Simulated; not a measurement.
# BaO2 (I4/mmm): how far a G0W0 gap depends on its settings, part 2 of 2

Plane waves.

## Step 4: From PBE, 60 empty bands, 80 eV

The input, input.yaml:

```yaml
crystal:
  lattice:
    - [-1.905205626, 1.905205626, 3.4280826317]
    - [1.905205626, -1.905205626, 3.4280826317]
    - [1.905205626, 1.905205626, -3.4280826317]
  atoms:
    - { symbol: Ba, position: [0.0, 0.0, 0.0] }
    - { symbol: O, position: [0.3920519981, 0.3920519981, 0.0] }
    - { symbol: O, position: [0.6079480019, 0.6079480019, 0.0] }
kpoints:
  mp_grid: { grid: [4, 4, 4] }
hamiltonian:
  xc: pbe
scf:
  occupations: { method: fixed }
gw:
  n_empty_bands: 60
  ecut_chi: 80
  qp_bands: [v1, c1]
  qp_kpoints: band_edges
  screening: { model: contour_deformation }
```

Run with:

```bash
$ dft run input.yaml --threads 4 --pin off --max-ram 4608MiB --backend cpu --events-out ev --progress --plain --runs-dir out
```

Standard output:

```text
Warning: RAYON_NUM_THREADS=4 ignored (pool sized by the plan → 4); use --threads N
Engine: dft, aarch64-unknown-linux-gnu
Pseudopotentials: kind: paw
Pseudopotential: Ba, paw, valence charge 10, recommended cutoff 420 eV (normal), Ba.paw
Pseudopotential: O, paw, valence charge 6, recommended cutoff 420 eV (normal), O.paw
Functional definition: PBE
  parameter kappa = 0.804
  parameter beta = 0.06672455060314922
  exchange = pbe_x(kappa = kappa, mu = beta*pi^2/3)
  correlation = pbe_c(beta = beta)
Crystal: 3 atoms, lattice volume = 49.773 Å³
Basis set: ecut = 420 eV, 983 PW (Γ)
Bands: 15, of which v1, the nominal top of the filled ones, is band 11 counted from 1 (10 counted from 0)
Symmetry: 16 space group operations
Space group: I4/mmm (ITA 139), of the structure as read, at distance tolerance 3.7e-5 Å
k-points: 13 of 64
Non-local potential: Ba, projectors of the file, l = 0: 3, l = 1: 2, l = 2: 2, l = 3: 2
Non-local potential: O, projectors of the file, l = 0: 2, l = 1: 2, l = 2: 1
PAW form: soft (Blöchl's): semilocal exchange-correlation on the pseudo side does not see the compensation charge
PAW one-centre angular grid: Ba, 194 points (default); XC on 64 Gauss nodes
PAW one-centre angular grid: O, 110 points (default); XC on 64 Gauss nodes
Initial density: superposition of atomic densities (neutral atoms: chi_scale 0, normalization atom), corrected by the library's trained network
Initial wavefunctions: pseudopotential atomic-orbital guess
Functional: x = pbe(κ = 0.804, μ = 0.2195149727645171), c = pbe(β = 0.06672455060314922)
SCF iter   1: F=—  HF=-7085.113902 eV  |F-HF|=—  |Δ(HF+E_count)|=         —  Δρ=2.68e-3  dr2=1.93e-3  ethr=1.77e-3  ⟨swp⟩=4.4  Hψ=1040  notcnv=0  defer=17
preconditioner: auto → none  [insulator: Δε(μ)=2.252 eV  Ē_g=13.955 eV  n_scr=14 (ndim 8)  ℏωp=23.5 eV  f_vac=0.009  ε∞_Penn≈3.8]
SCF iter   2: F=—  HF=-7085.114978 eV  |F-HF|=—  |Δ(HF+E_count)|=   1.08e-3  Δρ=1.37e-3  dr2=5.40e-4  ethr=8.77e-6  ⟨swp⟩=3.0  Hψ=443  notcnv=0  defer=25
SCF iter   3: F=—  HF=-7085.115763 eV  |F-HF|=—  |Δ(HF+E_count)|=   7.85e-4  Δρ=1.51e-3  dr2=1.07e-3  ethr=2.45e-6  ⟨swp⟩=2.8  Hψ=374  notcnv=0  defer=25
SCF iter   4: F=—  HF=-7085.115471 eV  |F-HF|=—  |Δ(HF+E_count)|=   2.92e-4  Δρ=3.21e-4  dr2=3.35e-5  ethr=2.45e-6  ⟨swp⟩=2.5  Hψ=296  notcnv=0  defer=24
SCF iter   5: F=—  HF=-7085.115482 eV  |F-HF|=—  |Δ(HF+E_count)|=   1.08e-5  Δρ=1.19e-4  dr2=8.25e-6  ethr=1.52e-7  ⟨swp⟩=2.0  Hψ=330  notcnv=0  defer=17
SCF iter   6: F=—  HF=-7085.115480 eV  |F-HF|=—  |Δ(HF+E_count)|=   1.43e-6  Δρ=4.22e-5  dr2=1.12e-6  ethr=3.75e-8  ⟨swp⟩=2.2  Hψ=249  notcnv=0  defer=17
SCF iter   7: F=—  HF=-7085.115480 eV  |F-HF|=—  |Δ(HF+E_count)|=   1.91e-7  Δρ=1.55e-5  dr2=1.46e-7  ethr=5.08e-9  ⟨swp⟩=2.2  Hψ=251  notcnv=0  defer=17
SCF iter   8: F=-7085.115480 eV  HF=-7085.115480 eV  |F-HF|=2.34e-9  |Δ(HF+E_count)|=   3.09e-8  Δρ=2.19e-6  dr2=2.87e-9  ethr=4.55e-10  ⟨swp⟩=6.4  Hψ=950  notcnv=0
SCF 1 converged in 8 iterations: F = -7085.115480 eV  dr2 = 2.87e-9
NSCF: frozen V_eff on 13 k-points
G₀W₀ screening: q 1/13
G₀W₀ screening: q 2/13 (q-point 5)
G₀W₀ screening: q 3/13 (q-point 4)
G₀W₀ screening: q 4/13 (q-point 7)
G₀W₀ screening: q 5/13 (q-point 10)
G₀W₀ screening: q 6/13 (q-point 2)
G₀W₀ screening: q 7/13 (q-point 6)
G₀W₀ screening: q 8/13 (q-point 11)
G₀W₀ screening: q 9/13 (q-point 12)
G₀W₀ screening: q 10/13 (q-point 3)
G₀W₀ screening: q 11/13 (q-point 8)
G₀W₀ screening: q 12/13 (q-point 9)
G₀W₀ screening: q 13/13
G₀W₀ self-energy: k 1/11
G₀W₀ self-energy: k 2/11
G₀W₀ self-energy: k 3/11
G₀W₀ self-energy: k 4/11
G₀W₀ self-energy: k 5/11
G₀W₀ self-energy: k 6/11
G₀W₀ self-energy: k 7/11
G₀W₀ self-energy: k 8/11
G₀W₀ self-energy: k 9/11
G₀W₀ self-energy: k 10/11
G₀W₀ self-energy: k 11/11
G₀W₀ screening: q 1/13
G₀W₀ screening: q 2/13 (q-point 5)
G₀W₀ screening: q 3/13 (q-point 4)
G₀W₀ screening: q 4/13 (q-point 7)
G₀W₀ screening: q 5/13 (q-point 10)
G₀W₀ screening: q 6/13 (q-point 2)
G₀W₀ screening: q 7/13 (q-point 6)
G₀W₀ screening: q 8/13 (q-point 11)
G₀W₀ screening: q 9/13 (q-point 12)
G₀W₀ screening: q 10/13 (q-point 3)
G₀W₀ screening: q 11/13 (q-point 8)
G₀W₀ screening: q 12/13 (q-point 9)
G₀W₀ screening: q 13/13
G₀W₀ self-energy: k 12/12
NSCF: frozen V_eff on 1 k-points
NSCF: frozen V_eff on 1 k-points
SCF converged after 8 iterations
Free energy (F): -7085.115480 eV
Harris-Foulkes:  -7085.115480 eV  (|F-HF|=2.34e-9)
Internal energy: -7085.115480 eV  (E = F + TS)
E sigma→0 (E₀):  -7085.115480 eV
Fermi energy:    8.615984 eV
--- Per-component energies (eV) ---
  E_band       = -30.171385
  E_kinetic    = 518.668368
  E_local      = -968.826773  (includes V_loc(G=0)·N_el)
  E_nonlocal   = 153.413297
  E_hartree    = 348.980547
  E_xc         = -317.058765
  E_vxc        = -325.742813  (∫ρ·V_xc dr)
  E_paw        = -5540.699149  (= ΣΔE_a)
  E_vpaw       = -105.650917  (= ΣTr[D̂ρ^β])
  E_aug_tail   = 0.004780  (compensation charges beyond the density's cutoff)
  E_ewald      = -1279.597786
  E_smearing   = -0.000000  (= −TS)
  E_closure    = -0.000000  (closes the sum)
  Σ components = -7085.115480   (vs F -7085.115480, Δ=0.00e0)
--- Band table (eV; the first three rows and the last of 13) ---
  k-point 0: bands = ["-17.6115", "-12.0521", "-5.7213", "-2.3548", "-2.3338", "-2.3338", "2.3677", "5.0902", "5.0902", "7.5150", "7.5150", "11.9892", "13.3423", "13.7641", "15.7084"]
  k-point 1: bands = ["-17.4088", "-12.2759", "-5.8885", "-2.8077", "-2.4407", "-2.2806", "2.6388", "4.1188", "5.2375", "6.9299", "8.3170", "13.5955", "14.3852", "15.0105", "15.1175"]
  k-point 2: bands = ["-17.2357", "-12.2921", "-6.0990", "-3.5967", "-3.2323", "-2.0398", "2.9456", "5.3989", "5.4702", "6.4277", "8.3603", "13.4482", "14.9440", "15.2224", "16.4541"]
  k-point 12: bands = ["-17.4377", "-12.1608", "-6.8268", "-2.5787", "-2.5787", "-1.6768", "3.3184", "5.1036", "5.1036", "8.6160", "8.6160", "10.8857", "12.9275", "14.5609", "16.6309"]
--- G₀W₀: contour deformation, 6 samples at zero and on the imaginary axis and 1 off it, 64 q-points, 60 empty bands' worth ---
  eigenvalues of the whole cell's RPA ε∞ on this k-mesh (on a slab, of 1 + 4πα/V) = 3.3609, 3.3609, 3.5837; static W/v taken at q = 0 is 0.291486
  gw.qp_kpoints: band_edges: 12 of 13 stored k-points solved, in 2 passes; an edge of the gap read off the rows below is read off those points alone
    valence top: of the k-points left out ik 3 came nearest to being solved in a further pass, in band 11 (counted from 1, as in the quasiparticle table): it holds the edge there only if its correction is more favourable than any solved in that band by at least 0.748 eV; those differ by 0.224 eV
    conduction bottom: of the k-points left out ik 3 came nearest to being solved in a further pass, in band 12 (counted from 1, as in the quasiparticle table): it holds the edge there only if its correction is more favourable than any solved in that band by at least 1.778 eV; those differ by 1.508 eV
  `?` marks the rows in doubt; gw_qp.tsv's column doubts and the gw_qp event give each row's grounds
    ik  band        ε_KS         Σx   Σc(E_QP)       V_xc       Z   E_QP_lin       E_QP  E_QP is
     0    11      7.5150   -24.3973     4.9299   -18.6251  0.7568     6.6605     6.6727  root
     0    12     11.9892    -5.9023    -3.8927   -10.8208  0.8433    13.0248    13.0150  root
     1    11      8.3170   -26.1277     5.0174   -20.4368  0.7603     7.6370     7.6435  root
     1    12     13.5955   -14.1507    -5.6030   -22.0983  0.7447    16.0665    15.9401  root ?
     2    11      8.3603   -26.0382     5.0147   -20.3389  0.7605     7.6689     7.6757  root
     2    12     13.4482   -14.0976    -5.4932   -21.9290  0.7485    15.9065    15.7863  root ?
     4    11      8.2694   -25.8609     4.9833   -20.1845  0.7607     7.5693     7.5763  root
     4    12     12.6430   -12.6708    -4.7485   -19.4528  0.7768    14.7456    14.6764  root
     5    11      8.2540   -26.0867     5.0558   -20.3514  0.7590     7.5678     7.5746  root
     5    12     11.7956   -11.0131    -4.2581   -16.9700  0.8006    13.5298    13.4944  root
     6    11      8.1875   -25.7453     4.9641   -20.0757  0.7608     7.4747     7.4820  root
     6    12     11.9574   -11.7827    -4.4012   -18.0347  0.7920    13.8541    13.8081  root
     7    11      7.4438   -23.8900     4.7972   -18.2463  0.7592     6.5852     6.5973  root
     7    12     12.2027   -12.4280    -4.6110   -19.0437  0.7828    14.2686    14.2075  root
     8    11      8.1099   -25.6216     5.0011   -19.8955  0.7592     7.3769     7.3848  root
     8    12     11.3472    -5.5712    -3.7856   -10.2652  0.8465    12.2627    12.2555  root
     9    11      8.4325   -26.3952     5.0717   -20.6721  0.7595     7.7751     7.7811  root
     9    12     12.2985    -7.1888    -3.9327   -12.2935  0.8303    13.4849    13.4706  root
    10    11      8.1779   -25.8047     5.0213   -20.0840  0.7592     7.4712     7.4785  root
    10    12     13.2700   -12.7696    -4.9842   -19.7964  0.7679    15.3924    15.3127  root
    11    11      8.4903   -26.3903     5.0531   -20.6849  0.7602     7.8320     7.8380  root
    11    12     13.1347   -13.4535    -5.1077   -20.7243  0.7621    15.3925    15.2978  root
    12    11      8.6160   -26.7368     5.0945   -21.0199  0.7600     7.9883     7.9936  root
    12    12     10.8857    -5.4091    -3.7154    -9.9612  0.8484    11.7283    11.7225  root
```

Wall time 7.2 s (4 threads of Arm Neoverse N1, shared host); peak memory 0.31 GiB.

On its 4×4×4 mesh the gap goes from 2.27 eV (PBE) to 3.73 eV, a shift of +1.46 eV, with 60 empty bands and a screening cutoff of 80 eV. The renormalisation factors Z of the two edge bands lie between 0.74 and 0.85.

## Step 5: From LDA, 60 empty bands, 80 eV, plasmon_pole_fit_frequency 5

input.yaml, as its differences from that of step 4:

```diff
@@ -12,3 +12,3 @@
 hamiltonian:
-  xc: pbe
+  xc: lda
 scf:
@@ -20,2 +20,3 @@
   qp_kpoints: band_edges
-  screening: { model: contour_deformation }
+  screening: { model: godby_needs }
+  plasmon_pole_fit_frequency: 5
```

Run with:

```bash
$ dft run input.yaml --threads 4 --pin off --max-ram 4608MiB --backend cpu --events-out ev --progress --plain --runs-dir out
```

Standard output:

```text
Warning: RAYON_NUM_THREADS=4 ignored (pool sized by the plan → 4); use --threads N
Engine: dft, aarch64-unknown-linux-gnu
Pseudopotentials: kind: paw
Pseudopotential: Ba, paw, valence charge 10, recommended cutoff 420 eV (normal), Ba.paw
Pseudopotential: O, paw, valence charge 6, recommended cutoff 420 eV (normal), O.paw
Functional definition: SPW92
  exchange = slater_x
  correlation = pw_c
Crystal: 3 atoms, lattice volume = 49.773 Å³
Basis set: ecut = 420 eV, 983 PW (Γ)
Bands: 15, of which v1, the nominal top of the filled ones, is band 11 counted from 1 (10 counted from 0)
Symmetry: 16 space group operations
Space group: I4/mmm (ITA 139), of the structure as read, at distance tolerance 3.7e-5 Å
k-points: 13 of 64
Non-local potential: Ba, projectors of the file, l = 0: 3, l = 1: 2, l = 2: 2, l = 3: 2
Non-local potential: O, projectors of the file, l = 0: 2, l = 1: 2, l = 2: 1
PAW form: soft (Blöchl's): semilocal exchange-correlation on the pseudo side does not see the compensation charge
PAW frozen core: Ba, regenerated for the run's functional, and the local potential with it (the file was generated under x = pbe(κ = 0.804, μ = 0.2195149727645171), c = pbe(β = 0.06672455060314922))
PAW frozen core: O, regenerated for the run's functional, and the local potential with it (the file was generated under x = pbe(κ = 0.804, μ = 0.2195149727645171), c = pbe(β = 0.06672455060314922))
PAW one-centre angular grid: Ba, 194 points (default); XC on 64 Gauss nodes
PAW one-centre angular grid: O, 110 points (default); XC on 64 Gauss nodes
Initial density: superposition of atomic densities (neutral atoms: chi_scale 0, normalization atom), corrected by the library's trained network
Initial wavefunctions: pseudopotential atomic-orbital guess
Functional: x = slater, c = lda
SCF iter   1: F=—  HF=-6891.010206 eV  |F-HF|=—  |Δ(HF+E_count)|=         —  Δρ=1.58e-2  dr2=1.12e-1  ethr=1.77e-3  ⟨swp⟩=4.4  Hψ=1038  notcnv=0  defer=19
preconditioner: auto → none  [insulator: Δε(μ)=1.751 eV  Ē_g=13.670 eV  n_scr=14 (ndim 8)  ℏωp=23.5 eV  f_vac=0.009  ε∞_Penn≈4.0]
SCF iter   2: F=—  HF=-6890.990364 eV  |F-HF|=—  |Δ(HF+E_count)|=   1.98e-2  Δρ=9.67e-3  dr2=3.80e-2  ethr=5.08e-4  ⟨swp⟩=2.8  Hψ=459  notcnv=0  defer=24
SCF iter   3: F=—  HF=-6890.979589 eV  |F-HF|=—  |Δ(HF+E_count)|=   1.08e-2  Δρ=2.00e-3  dr2=1.03e-3  ethr=1.73e-4  ⟨swp⟩=2.8  Hψ=302  notcnv=0  defer=26
SCF iter   4: F=—  HF=-6890.979414 eV  |F-HF|=—  |Δ(HF+E_count)|=   1.76e-4  Δρ=2.61e-4  dr2=1.56e-5  ethr=4.69e-6  ⟨swp⟩=2.9  Hψ=338  notcnv=0  defer=25
SCF iter   5: F=—  HF=-6890.979411 eV  |F-HF|=—  |Δ(HF+E_count)|=   2.59e-6  Δρ=3.35e-5  dr2=1.75e-7  ethr=7.09e-8  ⟨swp⟩=2.1  Hψ=267  notcnv=0  defer=17
SCF iter   6: F=-6890.979411 eV  HF=-6890.979411 eV  |F-HF|=7.17e-9  |Δ(HF+E_count)|=   1.67e-8  Δρ=6.81e-6  dr2=1.24e-8  ethr=4.55e-10  ⟨swp⟩=6.1  Hψ=974  notcnv=0
SCF 1 converged in 6 iterations: F = -6890.979411 eV  dr2 = 1.24e-8
NSCF: frozen V_eff on 13 k-points
G₀W₀ screening: q 1/13
G₀W₀ screening: q 2/13 (q-point 5)
G₀W₀ screening: q 3/13 (q-point 4)
G₀W₀ screening: q 4/13 (q-point 7)
G₀W₀ screening: q 5/13 (q-point 10)
G₀W₀ screening: q 6/13 (q-point 2)
G₀W₀ screening: q 7/13 (q-point 6)
G₀W₀ screening: q 8/13 (q-point 11)
G₀W₀ screening: q 9/13 (q-point 12)
G₀W₀ screening: q 10/13 (q-point 3)
G₀W₀ screening: q 11/13 (q-point 8)
G₀W₀ screening: q 12/13 (q-point 9)
G₀W₀ screening: q 13/13
G₀W₀ self-energy: k 1/11
G₀W₀ self-energy: k 2/11
G₀W₀ self-energy: k 3/11
G₀W₀ self-energy: k 4/11
G₀W₀ self-energy: k 5/11
G₀W₀ self-energy: k 6/11
G₀W₀ self-energy: k 7/11
G₀W₀ self-energy: k 8/11
G₀W₀ self-energy: k 9/11
G₀W₀ self-energy: k 10/11
G₀W₀ self-energy: k 11/11
NSCF: frozen V_eff on 1 k-points
NSCF: frozen V_eff on 1 k-points
SCF converged after 6 iterations
Free energy (F): -6890.979411 eV
Harris-Foulkes:  -6890.979411 eV  (|F-HF|=7.17e-9)
Internal energy: -6890.979411 eV  (E = F + TS)
E sigma→0 (E₀):  -6890.979411 eV
Fermi energy:    8.236382 eV
--- Per-component energies (eV) ---
  E_band       = -37.237442
  E_kinetic    = 515.109344
  E_local      = -969.417498  (includes V_loc(G=0)·N_el)
  E_nonlocal   = 160.070878
  E_hartree    = 345.178674
  E_xc         = -312.406183
  E_vxc        = -322.962310  (∫ρ·V_xc dr)
  E_paw        = -5350.398060  (= ΣΔE_a)
  E_vpaw       = -110.402751  (= ΣTr[D̂ρ^β])
  E_aug_tail   = 0.004861  (compensation charges beyond the density's cutoff)
  E_ewald      = -1279.597786
  E_core_change = 0.476359  (= ΣΔE_core)
  E_smearing   = -0.000000  (= −TS)
  E_closure    = 0.000000  (closes the sum)
  Σ components = -6890.979411   (vs F -6890.979411, Δ=0.00e0)
--- Band table (eV; the first three rows and the last of 13) ---
  k-point 0: bands = ["-17.9346", "-12.2442", "-5.7674", "-2.6184", "-2.6073", "-2.6073", "1.8749", "4.6844", "4.6844", "7.1034", "7.1034", "11.4287", "12.6805", "13.2122", "15.1992"]
  k-point 1: bands = ["-17.7291", "-12.4731", "-5.9537", "-3.1056", "-2.7178", "-2.5309", "2.1582", "3.6782", "4.8393", "6.4913", "7.9280", "13.0468", "13.8758", "14.4190", "14.6350"]
  k-point 2: bands = ["-17.5527", "-12.4854", "-6.1861", "-3.9317", "-3.5487", "-2.2657", "2.4747", "5.0185", "5.0814", "5.9704", "7.9724", "12.8989", "14.4744", "14.7871", "15.8768"]
  k-point 12: bands = ["-17.7598", "-12.3509", "-6.9771", "-2.8655", "-2.8655", "-1.8581", "2.8584", "4.7073", "4.7073", "8.2364", "8.2364", "10.2943", "12.3841", "13.9772", "16.1239"]
--- G₀W₀: ω_p = 5.0000 eV, 64 q-points, 60 empty bands' worth ---
  eigenvalues of the whole cell's RPA ε∞ on this k-mesh (on a slab, of 1 + 4πα/V) = 3.4649, 3.4649, 3.7000; static W/v taken at q = 0 is 0.282605
  GN-PPA: 144246/413603 pairs with Re ω̃² < 0 across q-mesh
  gw.qp_kpoints: band_edges: 11 of 13 stored k-points solved, in 1 pass; an edge of the gap read off the rows below is read off those points alone
    valence top: of the k-points left out ik 3 came nearest to being solved in a further pass, in band 11 (counted from 1, as in the quasiparticle table): it holds the edge there only if its correction is more favourable than any solved in that band by at least 0.771 eV; those differ by 0.131 eV
    conduction bottom: of the k-points left out ik 0 came nearest to being solved in a further pass, in band 12 (counted from 1, as in the quasiparticle table): it holds the edge there only if its correction is more favourable than any solved in that band by at least 1.134 eV; those differ by 1.115 eV
    ik  band        ε_KS         Σx   Σc(E_QP)       V_xc       Z   E_QP_lin       E_QP  E_QP is
     1    11      7.9280   -26.0093     5.0498   -20.5202  0.7415     7.4865     7.4887  root
     1    12     13.0468   -14.1985    -5.7625   -22.4301  0.7340    15.5962    15.5161  root
     2    11      7.9724   -25.9191     5.0502   -20.4172  0.7415     7.5182     7.5206  root
     2    12     12.8989   -14.1360    -5.6486   -22.2521  0.7347    15.4312    15.3664  root
     4    11      7.8768   -25.7253     5.0145   -20.2591  0.7419     7.4228     7.4251  root
     4    12     12.1096   -12.7571    -4.9185   -19.8735  0.7587    14.3604    14.3075  root
     5    11      7.8632   -25.9674     5.0914   -20.4327  0.7402     7.4177     7.4200  root
     5    12     11.2660   -11.0967    -4.3935   -17.4186  0.7814    13.2305    13.1943  root
     6    11      7.7919   -25.6042     4.9928   -20.1542  0.7424     7.3322     7.3347  root
     6    12     11.4252   -11.8621    -4.5518   -18.4612  0.7731    13.5157    13.4724  root
     7    11      7.0203   -23.6936     4.8237   -18.3268  0.7432     6.4738     6.4773  root
     7    12     11.6685   -12.4947    -4.7792   -19.4457  0.7643    13.8935    13.8404  root
     8    11      7.7153   -25.4888     5.0362   -19.9754  0.7409     7.2354     7.2381  root
     8    12     10.7661    -5.4890    -3.8201   -10.7161  0.8272    12.1887    12.1731  root
     9    11      8.0470   -26.2844     5.1066   -20.7504  0.7402     7.6175     7.6196  root
     9    12     11.7370    -6.8195    -3.9490   -12.3190  0.8145    13.3081    13.2874  root
    10    11      7.7835   -25.6720     5.0553   -20.1606  0.7407     7.3250     7.3274  root
    10    12     12.7404   -13.0191    -5.2062   -20.4522  0.7503    15.0296    14.9674  root
    11    11      8.1067   -26.2810     5.0879   -20.7624  0.7408     7.6738     7.6760  root
    11    12     12.5954   -13.5555    -5.2896   -21.1536  0.7456    14.9704    14.9041  root
    12    11      8.2364   -26.6383     5.1290   -21.0975  0.7402     7.8226     7.8245  root
    12    12     10.2943    -5.3369    -3.7415   -10.4330  0.8288    11.6629    11.6489  root
```

Run time: 7.4 s. Hardware: 4 threads of Arm Neoverse N1, shared host; peak memory 0.31 GiB.

With 60 empty bands and 80 eV for the screening, the 4×4×4 mesh shows 2.06 eV for LDA and 3.82 eV for the quasiparticles (+1.76 eV). The renormalisation factors Z of the two edge bands lie between 0.73 and 0.83.

## Step 6: Results

This closing draws on all 2 parts.

| start | potentials | frequencies | empty bands | cutoff (eV) | mesh | Kohn-Sham gap (eV) | G0W0 gap (eV) |
| --- | --- | --- | --- | --- | --- | --- | --- |
| HSE06 | PAW | pole | 90 | 110 | 4×4×4 | 3.82 | 4.39 |
| PBE | PAW | full | 60 | 80 | 4×4×4 | 2.27 | 3.73 |
| LDA | PAW | pole at 5 eV | 60 | 80 | 4×4×4 | 2.06 | 3.82 |

Gaps are those on each run's own mesh. Runs that failed or were set aside have no row.

**Reading.** Over the runs in the table the G0W0 gap on the mesh spans 3.73 to 4.39 eV, and the shift from the starting levels +0.58 to +1.77 eV; where more than one setting differs between two runs, no single one explains their difference. The G0W0 figures hold for the stated bands, cutoff and mesh and aren't extrapolated. Spin-orbit coupling is left out.
